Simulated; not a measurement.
## SnIr: equation of state with PBEsol

The system is SnIr.

```
Ir Sn
1.0
     3.98000    0.00000    0.00000
    -1.99000    3.44678    0.00000
     0.00000    0.00000    5.55600
Ir Sn
2 2
Direct
  0.00000 0.00000 0.50000
  0.00000 0.00000 0.00000
  0.66667 0.33333 0.75000
  0.33333 0.66667 0.25000
```

```json
{
  "Program": "unnamed code",
  "Task": "equation of state",
  "Functional": "PBEsol",
  "Potentials or basis": "all-electron LAPW, scalar-relativistic",
  "Basis error allowed": "0.002 eV/atom",
  "k mesh": "8 × 8 × 5",
  "Occupations": "fermi-dirac, width 0.05 eV",
  "Spin": "no spin polarisation"
}
```

* Equilibrium volume: 19.20 Å³/atom
* Bulk modulus at fixed shape and positions: 175 GPa
* Pressure derivative of the bulk modulus: 5.0

Energy against volume, from the lowest point:
```
volume (Å³/atom)  energy (meV/atom)
          17.911              54.06
          18.292              25.45
          18.673               7.85
          19.055               0.00
          19.436               0.84
          19.817               9.38
          20.198              24.76
```

All runs of the series together: 5.1 min on 2 threads of Intel(R) Xeon(R) Processor @ 2.50GHz (Skylake/Cascade Lake), with other jobs on the host.

Caveat: the cell was scaled at fixed shape and fractional positions, which overstates the stiffness of a crystal with free parameters, most of all of layers and chains. The run has no spin-orbit coupling, so splittings on Ir are missing.
